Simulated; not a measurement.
What does this script print? It uses an electronic-structure code through its Python package.

Contents of `inho2.yaml`:
```yaml
crystal:
  lattice:
    - [3.27, 0.0, 0.0]
    - [0.0, 4.56, 0.0]
    - [0.0, 0.0, 5.26]
  atoms:
    - { symbol: In, position: [0.0, 0.73562, 0.0] }
    - { symbol: In, position: [0.5, 0.26438, 0.5] }
    - { symbol: H, position: [0.0, 0.787, 0.48] }
    - { symbol: H, position: [0.5, 0.213, 0.98] }
    - { symbol: O, position: [0.0, 0.982, 0.364] }
    - { symbol: O, position: [0.5, 0.018, 0.864] }
    - { symbol: O, position: [0.0, 0.522, 0.638] }
    - { symbol: O, position: [0.5, 0.478, 0.138] }
kpoints:
  mp_grid: { grid: [5, 4, 3] }
hamiltonian:
  xc: pbe
scf:
  occupations: { method: fixed }
  mixing: { preconditioner: none }
  eigensolver: { kind: davidson }
output:
  forces: true
  stress: true
basis:
  precision: f64
```

`inho2_yaml_run.py`
```python
"""InHO2 from YAML text."""

import dft
import numpy as np
import yaml

with open("inho2.yaml") as handle:
    tree = yaml.safe_load(handle)
print("sections:", list(tree))
planned = dft.Session.from_dict(tree).plan(threads=1, pin="off")
out = planned.execute()
report = out.report

print("%-22s %14.5f eV" % ("F = E - TS", report["free_energy_ev"]))
print("%-22s %14.5f eV" % ("E", report["internal_energy_ev"]))
print("%-22s %14.5f eV" % ("Harris-Foulkes", report["harris_foulkes_ev"]))
print("%-22s %14.5f eV" % ("Fermi level", report["fermi_energy_ev"]))

# the stress is positive in compression
stress = np.array(report["stress_gpa"])
print(f"pressure {np.trace(stress) / 3:.3f} GPa")
print(np.round(stress, 3) + 0.0)

print("doubts on the final state:", report["published_state_doubts"] or "none")
print("warnings:", sorted({n["data"]["kind"] for n in out.notices if n["data"].get("severity") in ("warning", "doubt")}) or "none")
```

```console
$ python inho2_yaml_run.py
sections: ['crystal', 'kpoints', 'hamiltonian', 'scf', 'output', 'basis']
DeckWarning: basis.ecutwfc = 420 eV, auto-derived from the records' recommended cutoffs: set by In (normal level)
F = E - TS               -13498.11359 eV
E                        -13498.11359 eV
Harris-Foulkes           -13498.11359 eV
Fermi level                   7.61840 eV
pressure 7.586 GPa
[[9.5   0.    0.   ]
 [0.    5.443 0.   ]
 [0.    0.    7.815]]
doubts on the final state: none
warnings: none
```
(Warnings from the package without file and line, repeats left out.)

What to keep in mind:
- These settings explore the input space; cutoff and mesh may be short of convergence.
- The zero of the levels is a convention of the potentials, so an absolute Fermi energy is no work function.
- Pressure is positive in compression.
- At these settings the cell as given stands under about 8 GPa, so it isn't at this functional's equilibrium volume.
- The starting cell is as deposited in a crystallographic database; the results hold for this polymorph, which needn't be the stable one.
- Finished in 3 s on 1 thread of AMD EPYC 9R45 96-Core Processor (Zen 5) (shared host), peak memory 0.39 GiB.

(Lines on the test bed's own set-up are left out of the output.)
